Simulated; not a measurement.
# AlP: from supercell energies to defect levels (Al interstitial)

The calculation used DFT PBE, scalar-relativistic, plane waves, PAW. (420 eV cutoff, 2×2×2 k-mesh, shifted by half a step, Gaussian smearing of 0.01 eV, collinear spin in charge 0, +2 alone)

Host crystal, relaxed:

```
CELL_PARAMETERS angstrom
0.00000 2.75367 2.75367
2.75367 0.00000 2.75367
2.75367 2.75367 0.00000
ATOMIC_POSITIONS crystal
Al 0.00000 0.00000 0.00000
P 0.75000 0.75000 0.75000
```

The Al interstitial was set at (0.500, 0.500, 0.500) of the host cell, in a supercell of 32 sites (668 Å³), relaxed at fixed cell in each charge q, from a start with the atoms near it displaced at random. The host's Kohn–Sham gap is 1.63 eV and its static dielectric constant 10.4 (mean). For each charge: the supercell's free energy over the neutral one with q electrons exchanged at the valence band top, F(q) − F(0) + qE_v; the image-charge term; and the term that aligns the potential far from the defect with the host's.

```json
{"q": "+3", "F(q) − F(0) + qE_v (eV)": "-5.957", "image charge (eV)": "2.062", "alignment (eV)": "0.544"}
{"q": "+2", "F(q) − F(0) + qE_v (eV)": "-4.156", "image charge (eV)": "0.916", "alignment (eV)": "0.498"}
{"q": "+1", "F(q) − F(0) + qE_v (eV)": "-2.257", "image charge (eV)": "0.229", "alignment (eV)": "0.315"}
{"q": "0", "F(q) − F(0) + qE_v (eV)": "0.000", "image charge (eV)": "0.000", "alignment (eV)": "0.000"}
```

Problem. Add the terms and find the levels between neighbouring charges, ε(q/q′) = [A(q′) − A(q)]/(q − q′), with and without the two corrections.

Solution. A(q): -3.351 eV for +3, -2.742 eV for +2, -1.713 eV for +1, 0.000 eV for 0.
```json
{"level": "(+3/+2)", "corrected (eV over E_v)": "0.61", "uncorrected (eV)": "1.80"}
{"level": "(+2/+1)", "corrected (eV over E_v)": "1.03", "uncorrected (eV)": "1.90"}
{"level": "(+1/0)", "corrected (eV over E_v)": "1.71", "uncorrected (eV)": "2.26"}
```

As a check, a point charge in a simple cubic cell of this volume has q²αe²/(2εL) = 0.225 q² eV (e² = 14.40 eV Å, α = 2.837, L = 8.74 Å); the shape of the real cell can change it somewhat. The term grows as q², so it pushes donor levels down and acceptor levels up. The program doubts the alignment for q = +3, +2, so levels beside it are uncertain by about that term.

Problem. Which of these charges is lowest with the Fermi level at the valence band top, at mid-gap and at the conduction band bottom?

Solution. The line A(q) + qE_F that lies lowest gives the charge: +3 at E_F = 0.00 eV, +2 at E_F = 0.82 eV, +1 at E_F = 1.63 eV. (+1/0) falls outside this Kohn–Sham gap, so the change of charge isn't reached within it; the real gap is usually wider and may hold a localised level, while a level that comes from a carrier in the host's bands only marks the band edge and moves with it. In charge +2, 0 the cell has partly filled levels, from a carrier spread over the host's bands, a defect level that the small cell broadens into a band, or a degenerate defect level, so the levels beside it are doubtful. In charge 0 the extra carrier may sit in the host's bands, sampled away from their edge; a term of -0.08 eV would put the level beside it at that edge (it also undoes corrections that don't apply to a spread carrier) and isn't included above. Charges beyond those computed could lie lower near the band edges.

Problem. The neutral defect forms at 3.92 eV with atoms taken from and returned to the elements. What are the formation energies at those three Fermi levels, and what share of sites would hold the defect at 1200 K with E_F at mid-gap, if the host still stood at that temperature?

Solution. E_f = E_f(0) + A(q) + qE_F = 0.57, 2.81, 3.84 eV. In the dilute limit the share is exp(−E_f/k_BT) = exp(−2.809/0.1034) = 1.6×10⁻¹², leaving out degeneracy and vibrational entropy. This is the Al-rich limit; a poorer supply of Al, or a competing compound of it, raises E_f. The small cell and the narrow Kohn–Sham gap leave errors of tenths of an eV or more, which change the share by orders of magnitude.

The Al interstitial acts as a donor in every charge state computed, and its formation energy falls as the Fermi level drops towards the valence band. This follows from its three valence electrons. The 3p electron is the easiest to lose and probably enters conduction-band states, leaving an Al⁺-like centre with a filled 3s shell. Removing the 3s electrons then leads towards closed-shell Al³⁺, whose charge the surrounding lattice can screen by polarisation and relaxation.

The intermediate +2 state, with a single s-like electron, is less secure than its place at mid-gap suggests. Without corrections its two bounding levels lie only 0.10 eV apart, so most of its stability window comes from the correction terms. A direct change between +3 and +1, with negative effective correlation energy, therefore can't be excluded.

The low formation energy near the valence band suggests that these interstitials could compensate acceptors in Al-rich, p-type material. Near the conduction band, the high cost argues against them as an abundant equilibrium source of electrons.

Timing: 7 of the runs behind this needed 1.9 to 95 s of wall time each (median 34 s), on 1 to 4 threads of Arm Neoverse V1 or Intel Xeon Platinum 8259CL (Skylake/Cascade Lake), where recorded. Of these: PBE single point (32 atoms), 3.9 s on 4 threads; PBE relaxation (4 runs, 33 atoms), 34 to 95 s each on 4 threads. Launch command of the longest: `dft run input.yaml --threads 4 --pin off --max-ram 10240MiB --backend cpu --events-out ev --progress --plain --runs-dir out`. The times give a sense of scale, and aren't a controlled comparison. Some machines were shared with other jobs. The program was a development build.
